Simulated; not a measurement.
KNiF₃: frozen-core PAW against all-electron methods

```
CELL_PARAMETERS angstrom
4.00000 0.00000 0.00000
0.00000 4.00000 0.00000
0.00000 0.00000 4.00000
ATOMIC_POSITIONS crystal
K 0.00000 0.00000 0.00000
Ni 0.50000 0.50000 0.50000
F 0.50000 0.50000 0.00000
F 0.00000 0.50000 0.50000
F 0.50000 0.00000 0.50000
```

Atoms are numbered in the order listed.

The cell comes from COD entry 5910032, which wasn't checked; take it as a given geometry. It is an old determination, and later ones may differ.

Semilocal functionals without U often leave such compounds metallic or with too small a gap, and the real magnetic order may differ.

Other magnetic orders may lie lower; this is the state that the run reached.

Methods: DFT, PBE, PAW with the program's default frozen-core files, scalar-relativistic; DFT, PBE, all-electron PAW with datasets made for the crystal, scalar-relativistic; DFT, PBE, all-electron LAPW, scalar-relativistic.

For PAW: a Γ-centred 7×7×7 k mesh, Fermi–Dirac smearing of 0.05 eV, cutoff 420 eV, spin-polarised from start moments Ni2 1.5 μB. The crystal-made all-electron datasets (AE datasets) take a cutoff of 440 eV at this cell. LAPW targets a basis error of 1 meV/atom. The runs share mesh, smearing and spin set-up. Plane-wave (PAW) pressures include the program's estimate of the Pulay term.

Stress and pressure are positive in compression.

Levels count from the top of the valence band.

```
                              quantity     PAW  AE datasets    LAPW
                        pressure (GPa)    5.06         5.07    5.07
                         band gap (eV)   0.692        0.755   0.755
               moment of the cell (μB)   2.000        2.000   2.000
highest filled spin-up level at X (eV)  -1.295       -1.290  -1.290
  lowest empty spin-up level at X (eV)   6.684        6.704   6.704
highest filled spin-up level at Γ (eV)  -2.014       -1.981  -1.981
  lowest empty spin-up level at Γ (eV)   3.705        3.723   3.723
  field gradient Vzz at F3 (10²¹ V/m²)   12.18        12.05       –
```

PAW's pressure differs from the LAPW value by about 0.01 GPa or less.

Cost: 3 timed runs behind this (inputs of 5 atoms) took 22 to 82 s of wall time each, on 2 threads (processor not recorded). The program was a development build.
